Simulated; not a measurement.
Mg3As2 (started from an entry of an open crystallographic database) was relaxed with 3 functionals, cell and atoms free, the symmetry of the start kept (meshes: PBE 6×6×4, r2SCAN 6×6×4, PBEsol 6×6×4). Calculated for a static, non-magnetic cell.

The PBE result:
```xyz
5
Lattice="4.2970 0.0000 0.0000 -2.1485 3.7213 0.0000 0.0000 0.0000 6.7598" Properties=species:S:1:pos:R:3 pbc="T T T"
Mg    0.0000    0.0000    0.0000
Mg    0.0000    2.4809    4.3366
Mg    2.1485    1.2404    2.4232
As    0.0000    2.4809    1.5598
As    2.1485    1.2404    5.2001
```

It is trigonal, P-3m1 (No. 164); a = 4.297 Å, c = 6.760 Å in the conventional setting, 21.62 Å³ an atom. Mg is surrounded by 6 As at 2.93 Å; Mg is surrounded by 4 As at 2.63–2.78 Å; As is surrounded by 7 Mg at 2.63–2.93 Å.

(1) Order the functionals by the relaxed volume, smallest first.
A. PBEsol
B. r2SCAN
C. PBE

(2) How does the cell change with r2SCAN?

(3) What lattice does PBEsol give?

Results:

(1) A (21.00 Å³/atom), B (21.18 Å³/atom), C (21.62 Å³/atom).

(2) a = 4.262 Å, c = 6.733 Å; the volume differs by -2.0 % from PBE's. Mg has 6 As at 2.92 Å; Mg has 4 As at 2.60–2.75 Å; As has 7 Mg at 2.60–2.92 Å.

(3) a = 4.261 Å, c = 6.678 Å; the volume differs by -2.8 % from PBE's. Around Mg lie 6 As at 2.90 Å; around Mg lie 4 As at 2.61–2.76 Å; around As lie 7 Mg at 2.61–2.90 Å.

Wall times with 5 atoms in the input: PBE band structure, 18 s; PBEsol relaxation, 19 s; PBE relaxation, 22 s; r2SCAN relaxation, 39 s. They ran on one thread of AMD EPYC 7R13 (Zen 3). Launch command: `dft run input.yaml --threads 1 --pin off --max-ram 29491MiB --backend cpu --events-out ev --progress --plain --runs-dir out`. This isn't a like-for-like benchmark. The hosts were shared, and the program was a development build.
